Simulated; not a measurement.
Crystal: LaSi3Ir.

```xyz
5
Lattice="-2.1390 2.1390 4.9150 2.1390 -2.1390 4.9150 2.1390 2.1390 -4.9150" Properties=species:S:1:pos:R:3 pbc="T T T"
Ir    0.0000    0.0000    6.4416
La    0.0000    0.0000    0.0000
Si    0.0000    0.0000    4.0421
Si    2.1390    0.0000    2.5705
Si    0.0000    2.1390    2.5705
```

```yaml
Program: an electronic-structure code
Task: relaxation of cell and atoms
Functional: PBEsol
Potentials_or_basis: built-in PAW
Cutoff: "420 eV (not typed: the program's choice for these potentials)"
k_mesh: 7 × 7 × 7
Occupations: fermi-dirac, width 0.05 eV
Spin: no spin polarisation
```

At the start: volume 17.99 Å³/atom.

Q: How do energy, volume and symmetry change on relaxing?

A: It ends after 6 steps and the volume is 17.75 Å³/atom (-1.3 %); space group I4mm (No. 107, to 0.05 Å).

Step by step:
| step | energy change (eV) | largest force (eV/Å) | volume (Å³) |
| --- | --- | --- | --- |
| 1 | 0.0000 | 0.3407 | 89.95 |
| 2 | -0.0093 | 0.2062 | 88.34 |
| 3 | -0.0126 | 0.0424 | 88.70 |
| 4 | -0.0127 | 0.0386 | 88.77 |
| 5 | -0.0128 | 0.0087 | 88.77 |
| 6 | -0.0126 | 0.0087 | 88.77 |

Final structure:
```cif
data_structure
_symmetry_space_group_name_H-M 'P 1'
_symmetry_Int_Tables_number 1
_cell_length_a 5.7543
_cell_length_b 5.7543
_cell_length_c 5.7543
_cell_angle_alpha 136.615
_cell_angle_beta 136.615
_cell_angle_gamma 63.032
_cell_volume 88.77
loop_
_atom_site_label
_atom_site_type_symbol
_atom_site_fract_x
_atom_site_fract_y
_atom_site_fract_z
_atom_site_occupancy
Ir1 Ir 0.65354 0.65354 0.00000 1
La1 La 0.99853 0.99853 0.00000 1
Si1 Si 0.41218 0.41218 0.00000 1
Si2 Si 0.26263 0.76263 0.50000 1
Si3 Si 0.76263 0.26263 0.50000 1
```

Caveat: the plane-wave basis is chosen anew once the cell has moved, so the energies of steps on either side of that aren't comparable; the PAW data sets come from PBE, with cores solved anew for the run's functional, which leaves a small shift of forces and pressure.

The PBEsol cell relaxation behind this (5 atoms in its input) took 74 s of wall time on 2 threads of Arm Neoverse N1, with a peak memory of 0.43 GiB. Command: `dft run input.yaml --threads 2 --pin off --max-ram 5632MiB --backend cpu --events-out ev --progress --plain --runs-dir out`. The host was shared, so the time is rough. The program was a development build.
